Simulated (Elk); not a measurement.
Density of states of Ba

```
Ba
1.0
     2.31308   -4.01116    0.00000
     2.31308    4.01116    0.00000
     0.00000    0.00000    7.29468
Ba
2
Direct
  0.66709 0.33291 0.25000
  0.33291 0.66709 0.75000
```

Structure from Materials Project entry mp-56 (possibly hypothetical), not relaxed further.

No spin–orbit coupling, which matters for the heavy atoms here.

Method: Elk 11.2.3 with local patches, DFT, PBE, all-electron APW+lo, Dirac cores, scalar-relativistic bands.

Numerical set-up: a Γ-centred 7×7×4 k mesh, Fermi–Dirac smearing of 0.0544 eV, R·Kmax = 8 on the mean sphere radius, lmax = 10, no spin polarisation; Elk's stock basis has no local orbital for empty d or f shells, so empty levels can lie too high; no run of a second program bears this one out, and levels, gaps and moments can depend on Elk's basis and start.

Q: Which of the resolved shells contributes most within 0.3 eV of the Fermi level?

A: Ba d, with 20 % of all states there; Ba p follows with 3 %.

Q: Tabulate the density of states.

A: States per eV and cell, averaged over 0.6 eV, from -2.6 to 5.9 eV, with energies (bin centres) from the Fermi level; empty bins are left out. The partial columns, the largest 4 alone, are parts inside the muffin-tin spheres by angular momentum, or the part between the spheres (interstitial), summed over atoms of an element.
```json
{"E (eV)": "-2.4", "total": "0.20", "interstitial": "0.18", "Ba d": "0.00", "Ba p": "0.00", "Ba s": "0.02"}
{"E (eV)": "-1.9", "total": "0.59", "interstitial": "0.52", "Ba d": "0.01", "Ba p": "0.01", "Ba s": "0.05"}
{"E (eV)": "-1.3", "total": "1.24", "interstitial": "1.06", "Ba d": "0.06", "Ba p": "0.04", "Ba s": "0.08"}
{"E (eV)": "-0.7", "total": "2.69", "interstitial": "2.20", "Ba d": "0.30", "Ba p": "0.07", "Ba s": "0.12"}
{"E (eV)": "-0.1", "total": "3.17", "interstitial": "2.45", "Ba d": "0.59", "Ba p": "0.07", "Ba s": "0.05"}
{"E (eV)": "0.5", "total": "4.96", "interstitial": "3.68", "Ba d": "1.08", "Ba p": "0.17", "Ba s": "0.01"}
{"E (eV)": "1.0", "total": "4.45", "interstitial": "3.12", "Ba d": "1.16", "Ba p": "0.13", "Ba s": "0.01"}
{"E (eV)": "1.6", "total": "5.31", "interstitial": "3.47", "Ba d": "1.69", "Ba p": "0.10", "Ba s": "0.02"}
{"E (eV)": "2.2", "total": "3.11", "interstitial": "1.87", "Ba d": "1.18", "Ba p": "0.03", "Ba s": "0.01"}
{"E (eV)": "2.8", "total": "2.65", "interstitial": "1.47", "Ba d": "1.12", "Ba p": "0.02", "Ba s": "0.01"}
{"E (eV)": "3.3", "total": "3.98", "interstitial": "2.11", "Ba d": "1.74", "Ba p": "0.04", "Ba s": "0.03"}
{"E (eV)": "3.9", "total": "4.98", "interstitial": "2.43", "Ba d": "2.38", "Ba p": "0.05", "Ba s": "0.04"}
{"E (eV)": "4.5", "total": "3.85", "interstitial": "1.81", "Ba d": "1.86", "Ba p": "0.04", "Ba s": "0.08"}
{"E (eV)": "5.1", "total": "2.83", "interstitial": "1.77", "Ba d": "0.76", "Ba p": "0.06", "Ba s": "0.12"}
{"E (eV)": "5.7", "total": "3.43", "interstitial": "2.20", "Ba d": "0.81", "Ba p": "0.09", "Ba s": "0.13"}
```

Cost: the Elk run behind this (2 atoms in its input) took 50 s (wall time) on one thread (processor not recorded).
